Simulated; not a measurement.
Si: what symmetry allows forces and stress to be

```
Si
1.0
    -3.45823    3.45823    2.05682
     3.45823   -3.45823    2.05682
     3.45823    3.45823   -2.05682
Si
4
Direct
  0.15222 0.15222 0.30444
  0.84778 0.84778 0.69556
  0.15222 0.84778 0.00000
  0.84778 0.15222 0.00000
```

Computed with an electronic-structure code, DFT PBEsol, scalar-relativistic, plane waves, PAW.

Settings: cutoff 420 eV, Γ-centred mesh 10×10×10 on the computed 4-atom cell, Gaussian smearing of 0.05 eV; no spin polarisation.

This distorted cell has space group I4/mmm, with 16 operations.

**Question.** Without a calculation: in which directions can each atom feel a force?

**Answer.** A force must be left unchanged by every operation that keeps its atom in place, so it lies in the space that those operations leave fixed. Atoms that the group maps onto each other feel forces of one size.
```csv
atom,site symmetry,operations at the site,equivalent to atom,allowed force (Cartesian)
Si1,m.2m,4,1,"along (0.71, 0.71, 0.00)"
Si2,m.2m,4,1,"along (0.71, 0.71, 0.00)"
Si3,m.2m,4,1,"along (0.71, -0.71, 0.00)"
Si4,m.2m,4,1,"along (0.71, -0.71, 0.00)"
```

That leaves 1 independent force component of 12. A relaxation in this cell that keeps the symmetry moves the atoms in these directions alone.

**Question.** And the stress tensor?

**Answer.** It must be invariant under the point group, which leaves 2 independent components: yz, xz, xy vanish; xx = yy.

**Question.** Do the computed values obey this?

**Answer.** Yes. Forces (eV/Å):
```
Si1  4.291  4.291  0.000
Si2 -4.291 -4.291  0.000
Si3 -4.291  4.291  0.000
Si4  4.291 -4.291  0.000
```

Stress (GPa, compression positive, xx yy zz yz xz xy): 14.29 14.29 -12.84 0.00 0.00 0.00. The program imposes the same operations on density, forces and stress, so this confirms the analysis and is no independent test of the calculation.

This form isn't the element's structure at ambient conditions.

Time and hardware: the PBEsol single point behind this (4 atoms in its input) took 3.9 s of wall time on one thread (processor not recorded). The command was `dft run input.yaml --threads 1 --pin off --max-ram 1331MiB --backend cpu --events-out ev --progress --plain --runs-dir out`. The program was a development build.
